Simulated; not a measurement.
Runs of the program on AlCu. Symmetry: Pm-3m, No. 221, cubic system. Conventional cell: a = 2.998 Å, b = 2.998 Å, c = 2.998 Å, α = 90.00°, β = 90.00°, γ = 90.00°. Cu (site symmetry m-3m) is surrounded by 8 Al at 2.60 Å. Around Al (site symmetry m-3m) lie 8 Cu at 2.60 Å. The cell comes from a database or a generator and needn't be the stable form of this composition.

```csv
task,level,cutoff (eV),pressure (GPa),V0 of scaled cells (Å³/atom),B0 (GPa)
band structure,LDA,233,(a),-,-
band structure,PBEsol,233,-4.7,-,-
equation of state,r2SCAN,-,-,(b),133
equation of state,PBEsol,-,-,12.93,127
```

Alike in all rows: potentials or basis all-electron LAPW, scalar-relativistic; no spin polarisation; cell as given; k mesh 9 × 9 × 9; smearing fermi-dirac 0.05 eV; basis error allowed 0.001 eV/atom.

Task: Fill in the values left out.

Result: (a) -8.5; (b) 12.94.

Runs at the PBE level aren't shown here.

Cost: 4 timed runs behind this (inputs of 2 atoms) took 8.4 to 79 s of wall time each, on one thread of Intel Xeon at 2.7 GHz. The hosts were shared, and the program was a development build.
